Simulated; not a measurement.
**As: the effect of functional**

As:

```
As
1.0
     2.66714    0.00000    0.00000
     0.00000    2.66714    0.00000
     0.00000    0.00000    2.66714
As
1
Direct
  0.50000 0.50000 0.50000
```

This isn't the form of As at room conditions, which is rhombohedral.

The cell isn't the ideal one: volume scaled by 0.96.

Alike in all runs:

```yaml
Program: an electronic-structure code
Task: single point
Potentials_or_basis: all-electron LAPW, scalar-relativistic
Cutoff: 246 eV (chosen from the basis error)
Basis_error_allowed: 0.001 eV/atom
k_mesh: 10 × 10 × 10
Occupations: fermi-dirac, width 0.05 eV
Spin: no spin polarisation
```

One run gave: pressure 0.4 GPa. Which functional did it use?
A. r2SCAN
B. LDA
C. PBEsol

B.

```csv
functional,pressure (GPa)
LDA,0.4
PBEsol,2.2
r2SCAN,3.8
```

Wall-clock times: LDA single point, 3 s; PBEsol single point, 3.2 s; r2SCAN single point, 4.2 s. They ran on one thread of AMD EPYC 7R43 (Zen 3). Each time covers all that its run computed. The hosts were shared, and the program was a development build.
